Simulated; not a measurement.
## TaC: strain and displacement

```xyz
2
Lattice="0.0000 2.2270 2.2270 2.2270 0.0000 2.2270 2.2270 2.2270 0.0000" Properties=species:S:1:pos:R:3 pbc="T T T"
Ta    0.0000    0.0000    0.0000
C     2.2270    2.2270    2.2270
```

Atom numbers follow the list: Ta1, C2.

The geometry is COD entry 9008731, unchecked; take it as a test cell.

Spin polarisation is left out, and whether a magnetic state lies lower isn't shown here.

Spin–orbit coupling is left out, though it moves levels of the heavy atoms by tenths of an eV or more.

These are results of DFT, LDA, all-electron PAW with datasets made for the crystal, scalar-relativistic, not measurements.

Sampling and basis: a Γ-centred 16×16×16 k mesh, Fermi–Dirac smearing of 0.05 eV, cutoff 460 eV (chosen by the program for this cell), no spin polarisation.

The unchanged cell is at -9.40 GPa.

In a metal, stresses and small energies carry noise from the k mesh.

x, y and z are the Cartesian axes of the cell as listed; fractional coordinates follow a strain, and an engineering shear is twice the off-diagonal strain component.

Task: With this change (equal xy, yz and zx engineering shear strains of -2 %), what becomes of the energy and stress?

Result: Energy change +8 meV/atom; stress change (xx, yy, zz, yz, xz, xy) 0.15, 0.15, 0.15, 3.80, 3.80, 3.80 GPa, compression positive.

With equal xy, yz and zx engineering shear strains of -1 %: energy change +2 meV/atom; stress change (xx, yy, zz, yz, xz, xy) 0.04, 0.04, 0.04, 1.92, 1.92, 1.92 GPa, compression positive.

Task: With this change (equal xy, yz and zx engineering shear strains of +1 %), what becomes of the energy and stress?

Result: Energy change +2 meV/atom; stress change (xx, yy, zz, yz, xz, xy) 0.04, 0.04, 0.04, -1.97, -1.97, -1.97 GPa, compression positive.

With equal xy, yz and zx engineering shear strains of +2 %: energy change +8 meV/atom; stress change (xx, yy, zz, yz, xz, xy) 0.16, 0.16, 0.16, -3.93, -3.93, -3.93 GPa, compression positive.

Timing: 5 timed runs behind this (inputs of 2 atoms) took 33 to 67 s of wall time each (median 66 s), on one thread of Arm Neoverse V2 or Intel Xeon Platinum 8488C (Sapphire Rapids). Launch command: `dft run input.yaml --threads 1 --pin off --max-ram 3072MiB --backend cpu --events-out ev --progress --plain --runs-dir out`. The hosts were shared, and the program was a development build.
